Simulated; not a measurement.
**Cs2TiSi6O15: a single-point run**

Wanted: field gradients for Cs2TiSi6O15.

Program: an electronic-structure code. Level of theory: DFT, PBE, plane-wave PAW, default files, scalar-relativistic. These are calculated values, not measurements.

1 further run of the same task is left out (it didn't finish).

## Step 1: The starting structure

It takes space group C2/c (No. 15, monoclinic). The conventional cell has a = 13.421 Å, b = 7.436 Å, c = 15.232 Å, α = 90.00°, β = 108.45°, γ = 90.00°. Cs (site symmetry 1) is surrounded by 12 O at 3.03 to 3.92 Å and 1 Cs at 3.75 Å and 2 Si at 3.82 to 3.83 Å. Around Ti (site symmetry -1) lie 6 O at 1.95 to 1.96 Å. Si (site symmetry 1) is surrounded by 4 O at 1.59 to 1.64 Å. Around Si (site symmetry 1) lie 4 O at 1.59 to 1.63 Å. Si (site symmetry 1) has 4 O at 1.58 to 1.63 Å as nearest neighbours. O (site symmetry 1) has 2 Si at 1.61 to 1.63 Å as nearest neighbours. O (site symmetry 1) has 2 Si at 1.62 Å as nearest neighbours. Around O (site symmetry 1) lie 2 Si at 1.62 to 1.63 Å. Only part of the 13 independent sites is listed.

Coordinates:

```cif
data_structure
_symmetry_space_group_name_H-M 'P 1'
_symmetry_Int_Tables_number 1
_cell_length_a 7.6716
_cell_length_b 7.6716
_cell_length_c 15.2316
_cell_angle_alpha 106.068
_cell_angle_beta 106.068
_cell_angle_gamma 57.980
_cell_volume 720.99
loop_
_atom_site_label
_atom_site_type_symbol
_atom_site_fract_x
_atom_site_fract_y
_atom_site_fract_z
_atom_site_occupancy
Cs1 Cs 0.62325 0.14197 0.09069 1
Cs2 Cs 0.37675 0.85803 0.90931 1
Cs3 Cs 0.14197 0.62325 0.59069 1
Cs4 Cs 0.85803 0.37675 0.40931 1
Ti1 Ti 0.50000 0.00000 0.50000 1
Ti2 Ti 0.00000 0.50000 0.00000 1
Si1 Si 0.39662 0.24511 0.33076 1
Si2 Si 0.11593 0.18850 0.14016 1
Si3 Si 0.81150 0.88407 0.35984 1
Si4 Si 0.24511 0.39662 0.83076 1
Si5 Si 0.18850 0.11593 0.64016 1
Si6 Si 0.26885 0.72612 0.35462 1
Si7 Si 0.27388 0.73115 0.14538 1
Si8 Si 0.88407 0.81150 0.85984 1
Si9 Si 0.60338 0.75489 0.66924 1
Si10 Si 0.72612 0.26885 0.85462 1
Si11 Si 0.75489 0.60338 0.16924 1
Si12 Si 0.73115 0.27388 0.64538 1
O1 O 0.33750 0.48651 0.35590 1
O2 O 0.29367 0.19458 0.22576 1
O3 O 0.03693 0.87038 0.38300 1
O4 O 0.78623 0.43080 0.92540 1
O5 O 0.48651 0.33750 0.85590 1
O6 O 0.66250 0.51349 0.64410 1
O7 O 0.87038 0.03693 0.88300 1
O8 O 0.25042 0.74958 0.25000 1
O9 O 0.66122 0.82225 0.59642 1
O10 O 0.56920 0.21377 0.57460 1
O11 O 0.74958 0.25042 0.75000 1
O12 O 0.75621 0.85891 0.44717 1
O13 O 0.43080 0.78623 0.42540 1
O14 O 0.11258 0.64810 0.82857 1
O15 O 0.19458 0.29367 0.72576 1
O16 O 0.33878 0.17775 0.40358 1
O17 O 0.85891 0.75621 0.94717 1
O18 O 0.96307 0.12962 0.61700 1
O19 O 0.80542 0.70633 0.27424 1
O20 O 0.51349 0.66250 0.14410 1
O21 O 0.17775 0.33878 0.90358 1
O22 O 0.14109 0.24379 0.05283 1
O23 O 0.64810 0.11258 0.32857 1
O24 O 0.21377 0.56920 0.07460 1
O25 O 0.88742 0.35190 0.17143 1
O26 O 0.12962 0.96307 0.11700 1
O27 O 0.35190 0.88742 0.67143 1
O28 O 0.70633 0.80542 0.77424 1
O29 O 0.82225 0.66122 0.09642 1
O30 O 0.24379 0.14109 0.55283 1
```

## Step 2: The run

Input file input.yaml:

```yaml
crystal:
  lattice:
    - [6.710360251, -3.7180783528, 0.0]
    - [6.710360251, 3.7180783528, 0.0]
    - [-4.8195918054, 0.0, 14.4490025034]
  atoms:
    - { symbol: Cs, position: [0.62324683, 0.14196632, 0.09068562] }
    - { symbol: Cs, position: [0.37675317, 0.85803368, 0.90931438] }
    - { symbol: Cs, position: [0.14196632, 0.62324683, 0.59068562] }
    - { symbol: Cs, position: [0.85803368, 0.37675317, 0.40931438] }
    - { symbol: Ti, position: [0.5, 0.0, 0.5] }
    - { symbol: Ti, position: [0.0, 0.5, 0.0] }
    - { symbol: Si, position: [0.39661594, 0.24510679, 0.33076057] }
    - { symbol: Si, position: [0.11592947, 0.18850321, 0.14016328] }
    - { symbol: Si, position: [0.81149679, 0.88407053, 0.35983672] }
    - { symbol: Si, position: [0.24510679, 0.39661594, 0.83076057] }
    - { symbol: Si, position: [0.18850321, 0.11592947, 0.64016328] }
    - { symbol: Si, position: [0.26885368, 0.72612414, 0.35461771] }
    - { symbol: Si, position: [0.27387586, 0.73114632, 0.14538229] }
    - { symbol: Si, position: [0.88407053, 0.81149679, 0.85983672] }
    - { symbol: Si, position: [0.60338406, 0.75489321, 0.66923943] }
    - { symbol: Si, position: [0.72612414, 0.26885368, 0.85461771] }
    - { symbol: Si, position: [0.75489321, 0.60338406, 0.16923943] }
    - { symbol: Si, position: [0.73114632, 0.27387586, 0.64538229] }
    - { symbol: O, position: [0.33749773, 0.48651219, 0.35590444] }
    - { symbol: O, position: [0.29367417, 0.19458083, 0.22575606] }
    - { symbol: O, position: [0.03693387, 0.87037741, 0.38299944] }
    - { symbol: O, position: [0.78622959, 0.43079592, 0.92540161] }
    - { symbol: O, position: [0.48651219, 0.33749773, 0.85590444] }
    - { symbol: O, position: [0.66250227, 0.51348781, 0.64409556] }
    - { symbol: O, position: [0.87037741, 0.03693387, 0.88299944] }
    - { symbol: O, position: [0.25042485, 0.74957515, 0.25] }
    - { symbol: O, position: [0.66121562, 0.82225038, 0.5964214] }
    - { symbol: O, position: [0.56920408, 0.21377041, 0.57459839] }
    - { symbol: O, position: [0.74957515, 0.25042485, 0.75] }
    - { symbol: O, position: [0.75620915, 0.85891136, 0.4471715] }
    - { symbol: O, position: [0.43079592, 0.78622959, 0.42540161] }
    - { symbol: O, position: [0.11257875, 0.64810439, 0.82857115] }
    - { symbol: O, position: [0.19458083, 0.29367417, 0.72575606] }
    - { symbol: O, position: [0.33878438, 0.17774962, 0.4035786] }
    - { symbol: O, position: [0.85891136, 0.75620915, 0.9471715] }
    - { symbol: O, position: [0.96306613, 0.12962259, 0.61700056] }
    - { symbol: O, position: [0.80541917, 0.70632583, 0.27424394] }
    - { symbol: O, position: [0.51348781, 0.66250227, 0.14409556] }
    - { symbol: O, position: [0.17774962, 0.33878438, 0.9035786] }
    - { symbol: O, position: [0.14108864, 0.24379085, 0.0528285] }
    - { symbol: O, position: [0.64810439, 0.11257875, 0.32857115] }
    - { symbol: O, position: [0.21377041, 0.56920408, 0.07459839] }
    - { symbol: O, position: [0.88742125, 0.35189561, 0.17142885] }
    - { symbol: O, position: [0.12962259, 0.96306613, 0.11700056] }
    - { symbol: O, position: [0.35189561, 0.88742125, 0.67142885] }
    - { symbol: O, position: [0.70632583, 0.80541917, 0.77424394] }
    - { symbol: O, position: [0.82225038, 0.66121562, 0.0964214] }
    - { symbol: O, position: [0.24379085, 0.14108864, 0.5528285] }
kpoints:
  mp_grid: { grid: [3, 3, 2] }
scf:
  occupations: { method: fermi_dirac, width: 0.02 }
  max_iter: 75
hamiltonian:
  xc: pbe
  pseudopotentials: { kind: paw }
output:
  forces: true
  stress: true
  populations: true
  efg:
    quadrupole_moments_barn: { Cs: -0.00343, Ti: 0.247, O: -0.02558 }
    contact_densities: true
basis:
  ecutwfc: "80 eV"
```

Run with:

```sh
> dft run input.yaml --threads 1 --pin off --max-ram 3072MiB --backend cpu --events-out ev --progress --plain --runs-dir out
```

**Question.** How will this run end, and is anything wrong with its input?

The run converged and reported no error, with warnings (cutoff below recommended, gradients without spin orbit). It gives a pressure of 55 GPa and a largest force of 17.1 eV/Å, which is large; a structure far from rest gives such values too, whatever the setting.

The suspect setting: basis.ecutwfc is 80 eV. The basis cutoff is far too low: the plane waves can't represent the orbitals near the cores. The potentials' recommended cutoff is 420 eV.

To check: delete basis.ecutwfc (the default then holds).

Time and hardware: of two timed runs behind this (inputs of 48 atoms), the shorter needed 20 s of wall time and the longer 2 min, on one thread of Intel Xeon Platinum 8488C (Sapphire Rapids). The hosts were shared, so the times are rough. The program was a development build.
